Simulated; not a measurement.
**GdNi4Au: what a change of basis.ecutrho_ratio, scf.max_iter does**

Computed with a plane-wave PAW code (scalar-relativistic, PAW set soft_2): PBE, collinear spin, 420 eV cutoff, k-mesh 8×8×8. These are the settings of the reference run.

Cell:

```
CELL_PARAMETERS angstrom
0.00000 3.50574 3.50574
3.50574 0.00000 3.50574
3.50574 3.50574 0.00000
ATOMIC_POSITIONS crystal
Au 0.00000 0.00000 0.00000
Ni 0.62570 0.12289 0.62570
Ni 0.62570 0.62570 0.12289
Ni 0.12289 0.62570 0.62570
Ni 0.62570 0.62570 0.62570
Gd 0.25000 0.25000 0.25000
```

The reference run of this cell is solved again as a single point with these keys changed:

| key | reference run | changed run |
| --- | --- | --- |
| basis.ecutrho_ratio | not typed | 0 |
| scf.max_iter | not typed | 80 |

Does this change matter?

It is refused before the calculation starts. Message: Error: invalid value for `basis.ecutrho_ratio`: must be in [1, 1024]; got 0
